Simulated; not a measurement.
**Pd, fcc: geometry optimisation**

Level of theory: DFT, RPBE, plane waves (420 eV) with PAW, scalar-relativistic. The PAW files were generated under PBE, with cores re-solved for the functional.

k-point mesh 14×14×14, Fermi-Dirac smearing 0.1 eV, no spin polarisation. Cell and atoms relax.

Starting structure:

```xyz
1
Lattice="0.0000 1.9449 1.9449 1.9449 0.0000 1.9449 1.9449 1.9449 0.0000" Properties=species:S:1:pos:R:3 pbc="T T T"
Pd    0.0000    0.0000    0.0000
```

What cell does the relaxation end in?

Fm-3m with a = 3.985 Å; 15.82 Å³ per atom against 14.71 at the start (7.5 %).

How much energy does the relaxation gain?

41.1 meV per atom.

Path of the relaxation (the plane waves are chosen anew near the end, which can shift the energy a little):

| step | E − E(final) (meV/atom) | V (Å³/atom) | P (GPa) | max force (eV/Å) |
| --- | --- | --- | --- | --- |
| 0 | 41.07 | 14.714 | 12.91 | 0.000 |
| 1 | 11.17 | 16.452 | -5.12 | 0.000 |
| 2 | 0.69 | 15.918 | -0.87 | 0.000 |
| 3 | 0.37 | 15.813 | 0.08 | 0.000 |
| 4 | 0.37 | 15.822 | 0.00 | 0.000 |
| 5 | 0.00 | 15.822 | -0.04 | 0.000 |

The RPBE relaxation behind this took 8.8 s on one thread (processor not recorded). The program was a development build.
